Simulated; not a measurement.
Set up this calculation, as the native input.

| Quantity | Value |
| --- | --- |
| Task | band structure |
| Functional | PBEsol |
| Potentials or basis | all-electron LAPW, scalar-relativistic |
| Cutoff | 198 eV (chosen from the basis error) |
| Basis error allowed | 0.001 eV/atom |
| k mesh | 6 × 6 × 6 |
| Occupations | fermi-dirac, width 0.05 eV |
| Spin | no spin polarisation |

The system is BaO.

```
Ba O
1.0
     0.00000    2.75000    2.75000
     2.75000    0.00000    2.75000
     2.75000    2.75000    0.00000
Ba O
1 1
Direct
  0.00000 0.00000 0.00000
  0.50000 0.50000 0.50000
```

One way to write it, as run:

input.yaml

```yaml
crystal:
  lattice:
    - [0.0, 2.75, 2.75]
    - [2.75, 0.0, 2.75]
    - [2.75, 2.75, 0.0]
  atoms:
    - { symbol: Ba, position: [0.0, 0.0, 0.0] }
    - { symbol: O, position: [0.5, 0.5, 0.5] }
kpoints:
  mp_grid: { grid: [6, 6, 6] }
  band_path:
    path:
      - [0.0, 0.0, 0.0]
      - [0.5, 0.0, 0.5]
      - [0.5, 0.25, 0.75]
      - [0.375, 0.375, 0.75]
      - [0.0, 0.0, 0.0]
      - [0.5, 0.5, 0.5]
      - [0.625, 0.25, 0.625]
      - [0.5, 0.25, 0.75]
    npoints: 12
scf:
  occupations: { method: fermi_dirac, width: 0.05 }
hamiltonian:
  xc: pbesol
  pseudopotentials: { kind: all_electron, lapw: { basis_error: 0.001 } }
output:
  forces: true
  stress: true
  eigenvalues: true
```

Potentials or basis: all-electron LAPW, scalar-relativistic.

Launch:

```bash
$ dft run input.yaml --threads 1 --pin off --max-ram 3072MiB --backend cpu --events-out ev --progress --plain --runs-dir out
```

It gave:

```
Pressure                : -0.4 GPa
Band gap on the k mesh  : 1.86 eV, direct
Band gap along the path : 1.86 eV, direct
```

Caveat: spin-orbit coupling is left out, which moves the levels of the heavy elements.

Run time: 8.7 s on 1 thread of Arm Neoverse V1, with other jobs on the host, peak memory 0.23 GiB.
